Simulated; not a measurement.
**Calculated gradients around a point defect for BN with an N vacancy**

Defect: an N vacancy, cell charge +1, 35 atoms; a supercell of BN (space group P6_3/mmc) built from an entry of the Crystallography Open Database (COD), with the ions relaxed around the defect (PBE).

```
CELL_PARAMETERS angstrom
7.49472 0.00000 0.00000
-3.74736 6.49062 0.00000
0.00000 0.00000 6.63570
ATOMIC_POSITIONS crystal
B 0.11111 0.22222 0.25000
B 0.11107 0.55565 0.25000
B 0.11107 0.88875 0.25000
B 0.44459 0.22227 0.25000
B 0.44459 0.55565 0.25000
B 0.44444 0.88889 0.25000
B 0.77768 0.22227 0.25000
B 0.77778 0.55556 0.25000
B 0.77768 0.88875 0.25000
B 0.22151 0.11183 0.75000
B 0.22151 0.44302 0.75000
B 0.22308 0.77821 0.75000
B 0.55512 0.11025 0.75000
B 0.55625 0.44479 0.75000
B 0.55512 0.77821 0.75000
B 0.89032 0.11183 0.75000
B 0.88854 0.44479 0.75000
B 0.88854 0.77708 0.75000
N 0.11078 0.55170 0.75000
N 0.11078 0.89242 0.75000
N 0.44091 0.22255 0.75000
N 0.44091 0.55170 0.75000
N 0.44444 0.88889 0.75000
N 0.78164 0.22255 0.75000
N 0.77778 0.55556 0.75000
N 0.78164 0.89242 0.75000
N 0.22222 0.11111 0.25000
N 0.22222 0.44444 0.25000
N 0.22221 0.77777 0.25000
N 0.55556 0.11112 0.25000
N 0.55554 0.44444 0.25000
N 0.55556 0.77777 0.25000
N 0.88889 0.11111 0.25000
N 0.88890 0.44444 0.25000
N 0.88890 0.77779 0.25000
```

Atoms are numbered from 1 in the order listed; like atoms form one site, named after its first atom.

The vacancy sits at fractional position (0.1111, 0.2222, 0.7500).

The numbers come from a DFT calculation (PBE, plane waves and PAW, scalar-relativistic, collinear spin, 420 eV cutoff, Γ-centred 3×3×3 k-points, Fermi–Dirac smearing 0.01 eV, cell charge +1). Start moments as typed (μB): 0 0 0 0 0 0 0 0 0 0.5 0.5 0 0 0 0 0.5 0 0 0 0 0 0 0 0 0 0 0 0 0 0 0 0 0 0 0 by atom.

C_Q = eQV_zz/h, which is 24.18 MHz for Q = 1 b and V_zz = 10²¹ V/m²; η = (V_xx − V_yy)/V_zz.

Moments used: Q(11B) = 40.59 mb; Q(14N) = 20.44 mb.

The last gradient column comes from a run on the pure host: its own cell of 4 atoms at the same lattice, PBE, 15×15×5 k-points, ions relaxed with PBE. Small differences can come from the two k-meshes. Its pressure is 5 GPa.

Problem. List the sites by distance from the defect with their parameters.

Solution. The start moments die out, and the cell ends without spin.

| site | atoms alike | distance (Å) | V_zz (10²¹ V/m²) | η | C_Q (MHz) | V_zz (η) in the pure host |
| --- | --- | --- | --- | --- | --- | --- |
| B10 | 3 | 1.43 | -2.76 | 0.60 | -2.71 | 2.83 (0.00) |
| N19 | 6 | 2.47 | 1.48 | 0.24 | 0.731 | -0.26 (0.00) |
| B14 | 3 | 2.89 | 2.94 | 0.10 | 2.89 | 2.83 (0.00) |
| B1 | 1 | 3.32 | 2.85 | 0.00 | 2.80 | 2.83 (0.00) |
| N27 | 3 | 3.62 | 0.21 | 0.25 | 0.104 | -0.26 (0.00) |
| B12 | 3 | 3.82 | 2.72 | 0.14 | 2.67 | 2.83 (0.00) |
| B2 | 6 | 4.15 | 2.86 | 0.01 | 2.80 | 2.83 (0.00) |
| N25 | 1 | 4.33 | -0.38 | 0.00 | -0.189 | -0.26 (0.00) |
| N23 | 1 | 4.33 | -0.054 | 0.00 | -0.027 | -0.26 (0.00) |
| N31 | 3 | 4.40 | 0.15 | 0.04 | 0.077 | -0.26 (0.00) |
| N29 | 3 | 5.06 | 0.079 | 0.02 | 0.039 | -0.26 (0.00) |
| B8 | 1 | 5.45 | 2.86 | 0.00 | 2.81 | 2.83 (0.00) |
| B6 | 1 | 5.45 | 2.87 | 0.00 | 2.81 | 2.83 (0.00) |

Against the pure host, among the host's own atoms, the gradient tensor moves most on B10 at 1.43 Å, by 1.96 along its most changed direction (V_zz from 2.83 to -2.76, now along another axis); on B6, the farthest listed (5.45 Å), it moves by 0.03. On B10 and N19 the largest value lies along another axis than in the host, so the two V_zz can't be compared directly. On N27, N31 and N29 the defect's part outweighs the host's, and V_zz turns sign along the same axis.

The defect repeats with the cell of 35 atoms, so it feels its images. B1, N27, B12, B2, N25, N23 and N31 and others lie about as near to a second image as to the first, so V_zz and η there (zeros too) aren't those beside a lone defect. A uniform background compensates the cell's charge.

Of two timed runs behind this (inputs of 4 to 35 atoms), the shorter took 3.3 s of wall time and the longer 1.9 min, on one thread of Arm Neoverse V2. Launch command: `dft run input.yaml --threads 1 --pin off --max-ram 3072MiB --backend cpu --events-out ev --progress --plain --runs-dir out`. The machines were shared, so the times are rough. The program was a development build.
